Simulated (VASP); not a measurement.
# TiSi (Amm2) in VASP: notebook

One crystal, TiSi, is run at these levels: LDA; tasks: single point.

Program: VASP 6.6.1. These are calculated values, not measurements. Logs are shortened: lines on timing, memory, paths and dates and some standing lists are left out, and cuts for length are marked.

## Step 1: The crystal as given

The structure is orthorhombic, space group Amm2 (No. 38). Conventional cell: a = 3.799 Å, b = 3.613 Å, c = 4.279 Å, α = 90.00°, β = 90.00°, γ = 90.00°. Ti (site symmetry mm2) is surrounded by 8 Si at 2.62 to 2.90 Å and 4 Ti at 2.80 Å. Si (site symmetry mm2) is surrounded by 8 Ti at 2.62 to 2.90 Å and 4 Si at 2.80 Å.

The cell comes from a database or a generator and needn't be the stable form of this composition.

## Step 2: Single point, LDA

Contents of INCAR:

```
  ADDGRID = False
  ALGO = Normal
  EDIFF = 1E-6
  ENCUT = 350
  GGA = CA
  ISIF = 2
  ISMEAR = 0
  LASPH = True
  LCHARG = False
  LREAL = False
  LWAVE = False
  NELM = 100
  PREC = Accurate
  SIGMA = 0.05
```

Contents of KPOINTS:

```
k-points
0
Gamma
  4 5 5
```

Contents of POSCAR:

```
TiSi
1.0
    3.7989490000      0.0000000000      0.0000000000
    0.0000000000      1.8066970000      2.1394810000
    0.0000000000     -1.8066970000      2.1394810000
Ti Si
1 1
Direct
    0.0000000000      0.0448360000      0.0448360000
    0.5000000000      0.5566640000      0.5566640000
```

Potentials or basis: VASP PAW LDA potentials, release 64 (Ti_sv, Si).

The run is started by

```
cat potpaw_LDA.64/Ti_sv/POTCAR potpaw_LDA.64/Si/POTCAR > POTCAR
mpirun -np 1 vasp_std > vasp.out
```

OUTCAR:

```text
EDIFF = 1E-6
   ENCUT = 350
   GGA = CA
   ISIF = 2
   ISMEAR = 0
   LASPH = True
   LREAL = False
   NELM = 100
   PREC = Accurate

 Found     27 irreducible k-points:

 Following reciprocal coordinates:
            Coordinates               Weight
  0.000000  0.000000  0.000000      1.000000
  0.250000  0.000000  0.000000      2.000000
  0.500000  0.000000  0.000000      1.000000
  0.000000  0.200000  0.000000      4.000000
  0.250000  0.200000  0.000000      8.000000
  0.500000  0.200000  0.000000      4.000000
   k-points           NKPTS =     27   k-points in BZ     NKDIM =     27   number of bands    NBANDS=     12
   number of dos      NEDOS =    301   number of ions     NIONS =      2
   total plane-waves  NPLWV =   7776
   dimension x,y,z NGX =    24 NGY =   18 NGZ =   18
   dimension x,y,z NGXF=    48 NGYF=   36 NGZF=   36
   ions per type =               1   1
   NGX,Y,Z   is equivalent  to a cutoff of  10.50, 10.69, 10.69 a.u.
   NGXF,Y,Z  is equivalent  to a cutoff of  21.01, 21.37, 21.37 a.u.
 SYSTEM =  unknown system
   PREC   = accura    normal or accurate (medium, high low for compatibility)
   ISTART =      0    job   : 0-new  1-cont  2-samecut
   ICHARG =      2    charge: 1-file 2-atom 10-const
   ISPIN  =      1    spin polarized calculation?
   LNONCOLLINEAR =      F non collinear calculations
   LSORBIT =      F    spin-orbit coupling
   LASPH  =      T    aspherical Exc in radial PAW
   ENCUT  =  350.0 eV  25.72 Ry    5.07 a.u.   5.80  4.27  4.27*2*pi/ulx,y,z
   NELM   =    100;   NELMIN=  2; NELMDL= -5     # of ELM steps
   EDIFF  = 0.1E-05   stopping-criterion for ELM
[... 8 lines left out ...]
   TEBEG  =    0.0;   TEEND  =   0.0 temperature during run
   PSTRESS=    0.0 pullay stress
   NELECT =      16.0000    total number of electrons
   NUPDOWN=      -1.0000    fix difference up-down
   EMIN   =  10.00;   EMAX   =-10.00  energy-range for DOS
   EFERMI =   0.00;   METHOD = LEGACY
   ISMEAR =     0;   SIGMA  =   0.05  broadening in eV -4-tet -1-fermi 0-gaus
   EFERMI_NEDOS =   21; number of points for ismear=-14 and -15
   IALGO  =     38    algorithm
   IMIX   =      4    mixing-type and parameters
     AMIX     =   0.40;   BMIX     =  1.00
     AMIX_MAG =   1.60;   BMIX_MAG =  1.00
  volume/ion in A,a.u.               =      14.68        99.10
  Fermi-wavevector in a.u.,A,eV,Ry     =   1.337065  2.526686 24.323706  1.787742
  Thomas-Fermi vector in A             =   2.465642
   LORBIT       =      0    0 simple, 1 ext, 2 COOP (PROOUT), +10 PAW based schemes
   GGA     = CA    functional components
   LHFCALC =     F    Hartree Fock is set to
   AEXX    =    0.0000 exact exchange contribution
   IVDW    =     0    specifies the selected vdW correction
   LEPSILON=     F    determine dielectric tensor
   LRPA    =     F    only Hartree local field effects (RPA)
 non-spin polarized calculation
 Gauss-broadening in eV      SIGMA  =   0.05
  energy-cutoff  :      350.00
  volume of cell :       29.37
 maximum number of plane-waves:       452
 NGX is ok and might be reduce to    24
   NGX = 11   NGY =  9   NGZ =  9

 number of electron      16.0000014 magnetization

 Free energy of the ion-electron system (eV)
  ---------------------------------------------------
  ext. energy  EPLUGINS =         0.00000000
  ---------------------------------------------------
  free energy    TOTEN  =       -15.64478315 eV

  energy without entropy =      -15.63961361  energy(sigma->0) =      -15.64219838

 E-fermi :   9.7563     XC(G=0): -11.9113

 val. band max:        9.7491244261   @ k =   0.2500   0.4000   0.4000
 cond. band min:       9.7727534198   @ k =   0.0000   0.4000   0.4000
 fundamental gap:      0.0236289937
 Fermi energy:         9.7563252623

 k-point     1 :       0.0000    0.0000    0.0000
  band No.  band energies     occupation
      1     -46.1331      2.00000
      2     -22.9331      2.00000
      3     -22.5307      2.00000
      4     -22.4294      2.00000
      5      -1.6496      2.00000
      6       7.5385      2.00000
      7       8.3753      2.00000
      8       8.8001      2.00000
      9      11.4804      0.00000
     10      12.1639      0.00000
     11      12.6171      0.00000
     12      15.0293      0.00000

 k-point     2 :       0.2500    0.0000    0.0000
  band No.  band energies     occupation
      1     -46.1322      2.00000
      2     -22.9552      2.00000
      3     -22.5299      2.00000
      4     -22.4287      2.00000
      5      -1.0971      2.00000
      6       5.2071      2.00000
      7       8.9392      2.00000
      8       9.8054      0.16517
      9      10.8617      0.00000
     10      11.8268      0.00000
     11      12.6591      0.00000
     12      16.4643      0.00000

 k-point     3 :       0.5000    0.0000    0.0000
  band No.  band energies     occupation
      1     -46.1315      2.00000
      2     -22.9775      2.00000
      3     -22.5289      2.00000
      4     -22.4280      2.00000
      5      -0.2982      2.00000
      6       3.5573      2.00000
      7       9.0903      2.00000
      8      10.4296      0.00000
      9      10.4575      0.00000
     10      11.5563      0.00000
     11      12.7047      0.00000
     12      17.0166      0.00000

 k-point     4 :       0.0000    0.2000    0.0000
  band No.  band energies     occupation
      1     -46.1084      2.00000
      2     -22.9084      2.00000
      3     -22.6829      2.00000
      4     -22.4599      2.00000
      5      -0.8635      2.00000
      6       7.8576      2.00000
      7       7.9482      2.00000
      8       8.5082      2.00000
      9      11.9589      0.00000
     10      12.0242      0.00000
     11      12.4985      0.00000
     12      12.5809      0.00000

 k-point     5 :       0.2500    0.2000    0.0000
  band No.  band energies     occupation
      1     -46.1076      2.00000
      2     -22.9286      2.00000
      3     -22.6810      2.00000
      4     -22.4591      2.00000
      5      -0.3904      2.00000
      6       5.7906      2.00000
      7       8.4685      2.00000
      8       9.2455      2.00000
      9      11.3384      0.00000
     10      11.6223      0.00000
     11      12.1573      0.00000
     12      13.7272      0.00000

 k-point     6 :       0.5000    0.2000    0.0000
  band No.  band energies     occupation
      1     -46.1068      2.00000
      2     -22.9487      2.00000
      3     -22.6790      2.00000
      4     -22.4583      2.00000
      5       0.2498      2.00000
      6       4.4209      2.00000
      7       8.9500      2.00000
      8       9.3043      2.00000
      9      10.7827      0.00000
     10      11.2762      0.00000
     11      12.2198      0.00000
     12      14.6617      0.00000

 [... further k-points ...]
[... 5 lines left out ...]
  --------------------------------------------------------------------------------------
  -------------------------------------------------------------------------------------
  Total       -2.0186571     -1.2341954     -1.0604344      0.0000000      0.0000000      0.0000000
  in kB     -110.1249985    -67.3297960    -57.8505055      0.0000000      0.0000000      0.0000000
  external PRESSURE =     -78.4351000 kB  Pullay stress =       0.0000000 kB

 VOLUME and BASIS-vectors are now :
 -----------------------------------------------------------------------------
  energy-cutoff  :      350.00
  volume of cell :       29.37
      direct lattice vectors                 reciprocal lattice vectors
     3.798949000  0.000000000  0.000000000     0.263230699  0.000000000  0.000000000
     0.000000000  1.806697000  2.139481000     0.000000000  0.276748121  0.233701538
     0.000000000 -1.806697000  2.139481000     0.000000000 -0.276748121  0.233701538

 POSITION                                       TOTAL-FORCE (eV/Angst)
 -----------------------------------------------------------------------------------
      0.00000      0.00000      0.19185         0.000000      0.000000      0.013008
      1.89947      0.00000      2.38194         0.000000      0.000000     -0.013008
 -----------------------------------------------------------------------------------
    total drift:                                0.000000     -0.000000     -0.000143

  FREE ENERGIE OF THE ION-ELECTRON SYSTEM (eV)
  ---------------------------------------------------
  free  energy   TOTEN  =       -15.6447831456 eV

  energy  without entropy=      -15.6396136119  energy(sigma->0) =      -15.64219838
```

Run time: 10 s. Hardware: 1 thread of AMD EPYC 7R43 (Zen 3), shared host; peak memory 0.08 GiB.

The run converged, but some of its settings lie outside the range that counts as converged, so its numbers aren't taken as properties of the crystal.

What came out:

```yaml
Free_energy: -15.6448 eV
Pressure: -7.8 GPa
Largest_force: 0.013 eV/Å
Band_gap_on_the_k_mesh: none (metal or under the smearing width)
```

Caveat: the k mesh is coarse (spacing up to 0.46 Å⁻¹), so the values aren't converged.

## Step 3: Single point, LDA

INCAR, as its differences from that of step 2:

```diff
@@ -3,3 +3,3 @@
   EDIFF = 1E-6
-  ENCUT = 350
+  ENCUT = 600
   GGA = CA
```

Contents of KPOINTS:

```
k-points
0
Gamma
  3 4 4
```

POSCAR is that of step 2.

Potentials or basis: VASP PAW LDA potentials, release 64 (Ti_sv, Si).

The run is started by

```
cat potpaw_LDA.64/Ti_sv/POTCAR potpaw_LDA.64/Si/POTCAR > POTCAR
mpirun -np 1 vasp_std > vasp.out
```

Run time: 7.4 s. Hardware: 1 thread of AMD EPYC 7R43 (Zen 3), shared host; peak memory 0.09 GiB.

The run converged, but some of its settings lie outside the range that counts as converged, so its numbers aren't taken as properties of the crystal.

What came out:

```
Free energy            : -15.6655 eV
Pressure               : -8.6 GPa
Largest force          : 0.023 eV/Å
Band gap on the k mesh : none (metal or under the smearing width)
```

Caveat: the k mesh is coarse (spacing up to 0.57 Å⁻¹), so the values aren't converged.

## Step 4: Single point, LDA

INCAR, as its differences from that of step 3:

```diff
@@ -3,3 +3,3 @@
   EDIFF = 1E-6
-  ENCUT = 600
+  ENCUT = 400
   GGA = CA
```

Contents of KPOINTS:

```
k-points
0
Gamma
  4 5 5
```

POSCAR is that of step 3.

The run is started by

```
cat potpaw_LDA.64/Ti_sv/POTCAR potpaw_LDA.64/Si/POTCAR > POTCAR
mpirun -np 1 vasp_std > vasp.out
```

Run time: 7.1 s. Hardware: 1 thread of AMD EPYC 7R43 (Zen 3), shared host; peak memory 0.09 GiB.

These settings aren't checked as converged: the numbers below hold their error.

What came out:

```yaml
Free_energy: -15.6491 eV
Pressure: -7.8 GPa
Largest_force: 0.013 eV/Å
Band_gap_on_the_k_mesh: none (metal or under the smearing width)
```

Caveat: the k mesh is coarse (spacing up to 0.46 Å⁻¹), so the values aren't converged.

## Step 5: Single point, LDA

INCAR, as its differences from that of step 4:

```diff
@@ -13,2 +13,2 @@
   PREC = Accurate
-  SIGMA = 0.05
+  SIGMA = 0.5
```

KPOINTS is that of step 4.

POSCAR is that of step 4.

The run is started by

```
cat potpaw_LDA.64/Ti_sv/POTCAR potpaw_LDA.64/Si/POTCAR > POTCAR
mpirun -np 1 vasp_std > vasp.out
```

Run time: 6.8 s. Hardware: 1 thread of AMD EPYC 7R43 (Zen 3), shared host; peak memory 0.08 GiB.

The run converged, but some of its settings lie outside the range that counts as converged, so its numbers aren't taken as properties of the crystal.

Results:

```yaml
Free_energy: -15.7587 eV
Pressure: -7.4 GPa
Largest_force: 0.036 eV/Å
Band_gap_on_the_k_mesh: none (metal or under the smearing width)
```

Caveat: the k mesh is coarse (spacing up to 0.46 Å⁻¹), so the values aren't converged.

## Step 6: The reference run

An earlier run on the cell as given: functional PBEsol; potentials or basis VASP PAW PBE potentials, release 64 (Ti_sv, Si); cutoff 520 eV; k mesh 7 × 10 × 10; occupations fermi-dirac, width 0.05 eV; no spin polarisation.

* Pressure: -4.4 GPa
* Largest force: 0.042 eV/Å
* Band gap on the k mesh: none (metal or under the smearing width)
